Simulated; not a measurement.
# SCF questions for Ag3Sn

The cell (8 atoms) is Ag3Sn as a measured crystal structure (space group Pmmn). Source: COD entry 9011118; it may be a high-temperature, high-pressure or metastable form.

```yaml
crystal:
  lattice:
    - [4.78020, 0.00000, 0.00000]
    - [0.00000, 5.96800, 0.00000]
    - [0.00000, 0.00000, 5.18430]
  atoms:
    - { symbol: Ag, position: [0.00000, 0.75000, 0.33690] }
    - { symbol: Ag, position: [0.00000, 0.25000, 0.33690] }
    - { symbol: Ag, position: [0.50000, 0.25000, 0.66310] }
    - { symbol: Ag, position: [0.50000, 0.75000, 0.66310] }
    - { symbol: Ag, position: [0.50000, 0.00000, 0.17230] }
    - { symbol: Ag, position: [0.00000, 0.50000, 0.82770] }
    - { symbol: Sn, position: [0.00000, 0.00000, 0.83130] }
    - { symbol: Sn, position: [0.50000, 0.50000, 0.16870] }
```

Site labels below count the atoms in this order, from 1.

The calculation used a development build ahead of 0.2.0, DFT, PBE, PAW, plane waves, scalar-relativistic.

```json
{
 "Plane-wave cutoff": "420 eV",
 "k-point mesh": "6×5×6 (Γ-centred)",
 "Occupations": "Fermi–Dirac smearing, 0.05 eV",
 "Valence electrons": "142",
 "Spin": "off"
}
```

The starting density is a sum of atomic densities corrected by a trained network, so it is already close to self-consistency.

Default run: converged in 7 iterations, with no gap on the k-mesh. The search for lower states is off, and runs that name a mixer don't switch to direct minimisation.

(1) Outcome with density-residual threshold 1e-4 eV?

(2) Outcome with linear mixing, β 0.3, no preconditioner (limit 70 iterations)?

(3) Change to cutoff 120 eV (limit 70 iterations). Does it converge, and to what?

(4) What happens with MSR1 mixing, preconditioner Resta (limit 70 iterations)?

(5) Rank these settings by the iterations they needed, fewest first.
A. Broyden, β 0.5, preconditioner LDOS
B. default SCF settings
C. linear mixing, β 0.3, no preconditioner

Results:

(1) Converged in 6 iterations: the same free energy, the program's other tests kept it going past the loose threshold.

(2) Converged in 15 iterations: the same free energy.

(3) Converged in 13 iterations: free energy shifted by +154736 meV/atom, so these numbers say nothing of the material, forces change by up to 2.789 eV/Å, pressure 58.5 GPa against 4.4.

(4) Converged in 7 iterations: the same free energy, Resta's filter was dropped, as the levels read as a metal's, so the mixing went unfiltered.

(5) A (6), B (7), C (15).

Time and hardware: 6 timed runs behind this (inputs of 8 atoms) took 5.6 to 20 s of wall time each (median 13 s), on 2 threads of Intel Xeon Platinum 8375C (Ice Lake). Launch command: `dft run input.yaml --threads 2 --pin off --max-ram 5120MiB --backend cpu --events-out ev --progress --plain --runs-dir out`. The hosts were shared with other jobs, which can slow a run.
